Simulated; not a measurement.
Input of a run:

input.yaml

```yaml
crystal:
  lattice:
    - [1.445, 0.834271139, 5.4666666667]
    - [-1.445, 0.834271139, 5.4666666667]
    - [0.0, -1.668542278, 5.4666666667]
  atoms:
    - { symbol: W, position: [0.0, 0.0, 0.0] }
    - { symbol: "N", position: [0.823, 0.823, 0.823] }
    - { symbol: "N", position: [0.177, 0.177, 0.177] }
kpoints:
  mp_grid: { grid: [11, 11, 11] }
scf:
  occupations: { method: fermi_dirac, width: 0.05 }
hamiltonian:
  xc: pbe
  pseudopotentials: { kind: all_electron, lapw: { basis_error: 0.001 } }
output:
  forces: true
  stress: true
  eigenvalues: true
  populations: true
```

Potentials or basis: all-electron LAPW, scalar-relativistic.

Run with:

```console
$ dft run input.yaml --threads 2 --pin off --max-ram 6144MiB --backend cpu --events-out ev --progress --plain --runs-dir out
```

What does it give for the band gap on the k mesh?

None (metal or under the smearing width).

What does it give for the Loewdin charges?

W +0.40; N -0.13 e.

Forces on the atoms (eV/Å):
```
W    0.000  0.000  0.000
N    0.000  0.000 -0.345
N    0.000  0.000  0.345
```

 The run has no spin-orbit coupling, so splittings on W are missing.

Cost: the PBE single point behind this (3 atoms in its input) took 42 s (wall time) on 2 threads of Intel Xeon at 2.7 GHz, with a peak memory of 0.87 GiB. The host was shared, and the program was a development build.
